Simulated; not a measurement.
Input of a run:

The input input.yaml:

```yaml
crystal:
  lattice:
    - [1.946, 1.1235236238, 6.5446666667]
    - [-1.946, 1.1235236238, 6.5446666667]
    - [0.0, -2.2470472477, 6.5446666667]
  atoms:
    - { symbol: I, position: [0.75, 0.75, 0.75] }
    - { symbol: I, position: [0.25, 0.25, 0.25] }
    - { symbol: Ni, position: [0.0, 0.0, 0.0], spin: 1.0 }
hamiltonian:
  xc: pbesol
  pseudopotentials: { kind: paw }
magnetization:
  spin_polarized: true
kpoints:
  mp_grid: { grid: [8, 8, 8] }
scf:
  occupations: { method: fermi_dirac, width: 0.05 }
output:
  forces: true
  stress: true
relax:
  f_tol: 0.01
  max_steps: 40
  cell: { stress_tol: 0.05 }
```

Potentials or basis: built-in PAW.

Launch:

```sh
$ dft run input.yaml --threads 2 --pin off --max-ram 5632MiB --backend cpu --events-out ev --progress --plain --runs-dir out
```

What does it give for the space group after relaxing (to 0.05 Å)?

R-3m (No. 166).

What does it give for the relaxed volume?

28.38 Å³/atom.

Predict the site moments.

I +0.22; Ni +1.17 μB.

What does it give for the net moment?

1.90 μB per cell.

Step by step:
```csv
step,energy change (eV),largest force (eV/Å),volume (Å³)
1,0.0000,1.0261,85.85
2,-0.1618,0.3514,85.03
3,-0.1796,0.0590,84.74
4,-0.1808,0.0110,84.66
5,-0.1810,0.0046,84.86
6,-0.1811,0.0004,85.15
7,-0.1809,0.0004,85.15
```

Caveat: the plane-wave basis is chosen anew once the cell has moved, so the energies of steps on either side of that aren't comparable; the PAW data sets come from PBE, with cores solved anew for the run's functional, which leaves a small shift of forces and pressure. Spin-orbit coupling is left out, which matters for the levels of I.

Timing: the PBEsol cell relaxation behind this (3 atoms in its input) took 2.5 min of wall time on 2 threads of Intel Xeon at 2.5 GHz (Skylake/Cascade Lake), with a peak memory of 0.6 GiB. The host was shared, and the program was a development build.
